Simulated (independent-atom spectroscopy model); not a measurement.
**Electron backscattering and penetration of LiHg₃**

Material: LiHg₃, density 11.636 g/cm³ (from a DFT-relaxed cell). Monte Carlo simulation with 6000 electron tracks, free-atom Dirac elastic cross sections and the Joy-Luo stopping power; no straggling, secondaries or channelling.

Input settings:

```yaml
task: "sem"
elements: ["Li", "Hg"]
counts: [1, 3]
density: 11.636   # g/cm^3
beam_energy: [15, 20, 50]   # keV
tilt: 0   # deg
```

Beam tilt 0° from the normal.

| beam (keV) | backscatter coefficient | mean exit energy / beam energy | depth holding 99 % of tracks (nm) | median deposition depth (nm) | radius holding 90 % of exits (nm) |
| --- | --- | --- | --- | --- | --- |
| 15 | 0.47 | 0.77 | 560 | 160 | 280 |
| 20 | 0.49 | 0.77 | 880 | 250 | 440 |
| 50 | 0.51 | 0.79 | 3700 | 1000 | 1900 |

Run: 2.0 s of CPU time on 1 thread of Intel(R) Xeon(R) Processor @ 2.60GHz (shared host), peak memory 0.87 GiB.
